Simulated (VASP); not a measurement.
A run of VASP 6.6.1 is set up as follows.

Contents of INCAR:

```
SYSTEM = AgI
ALGO = Normal ; EDIFF = 1E-7
ENCUT = 520 ; GGA = PE
ISIF = 2 ; ISMEAR = -1
LASPH = .TRUE. ; LCHARG = .TRUE.
LELF = .TRUE. ; LREAL = .FALSE.
LVHAR = .TRUE. ; LWAVE = .FALSE.
NBANDS = 16 ; NELM = 60
PREC = Accurate ; SIGMA = 0.05
```

Contents of KPOINTS:

```
k-points
0
G
  7 7 7
  0 0 0
```

The input POSCAR:

```
AgI
1.0
    0.0000000000      3.2365000000      3.2365000000
    3.2365000000      0.0000000000      3.2365000000
    3.2365000000      3.2365000000      0.0000000000
I Ag
1 1
Direct
    0.7500720000      0.7530630000      0.7466830000
    0.0002430000     -0.0054090000     -0.0088870000
```

Potentials or basis: VASP PAW PBE potentials, release 64 (I, Ag).

Run with:

```sh
$ cat potpaw_PBE.64/I/POTCAR potpaw_PBE.64/Ag/POTCAR > POTCAR
$ mpirun -np 1 vasp_std > vasp.out
```

(1) Predict the pressure.

(2) Predict the largest force.

(3) What does it give for the band gap on the k mesh?

Results:

(1) 2.2 GPa.

(2) 0.155 eV/Å.

(3) 1.31 eV, direct.

Caveat: spin-orbit coupling is left out, which moves the levels of the heavy elements.

Run time: the PBE single point behind this (2 atoms in its input) took 2.7 min of wall time on one MPI rank of Intel Xeon Platinum 8488C (Sapphire Rapids). The host was shared, so the time is rough.
